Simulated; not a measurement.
Input of a run:

The input input.yaml:

```yaml
crystal:
  lattice:
    - [2.944, 0.0, 0.0]
    - [0.0, 2.944, 0.0]
    - [0.0, 0.0, 3.126]
  atoms:
    - { symbol: Ru, position: [0.010961, -0.001816, -0.001745], spin: 1.0 }
    - { symbol: V, position: [0.493079, 0.465257, 0.506946], spin: 2.0 }
kpoints:
  mp_grid: { grid: [9, 9, 9] }
scf:
  occupations: { method: fermi_dirac, width: 0.05 }
hamiltonian:
  xc: pbe
  pseudopotentials: { kind: all_electron, lapw: { basis_error: 0.001 } }
magnetization:
  spin_polarized: true
output:
  forces: true
  stress: true
  eigenvalues: true
  populations: true
```

Potentials or basis: all-electron LAPW, scalar-relativistic.

The run is started by

```sh
$ dft run input.yaml --threads 2 --pin off --max-ram 6144MiB --backend cpu --events-out ev --progress --plain --runs-dir out
```

Question: What does it give for the absolute moment?

Answer: 0.42 μB per cell.

Question: What does it give for the largest force?

Answer: 0.259 eV/Å.

Stress tensor (GPa, compression positive):
```
 3.85  0.33 -0.07
 0.33  3.28 -0.12
-0.07 -0.12 -1.57
```

Cost: the PBE single point behind this (2 atoms in its input) took 6.6 min of wall time on 2 threads of Intel Xeon at 2.5 GHz (Skylake/Cascade Lake), with a peak memory of 1.5 GiB. The host was shared, and the program was a development build.
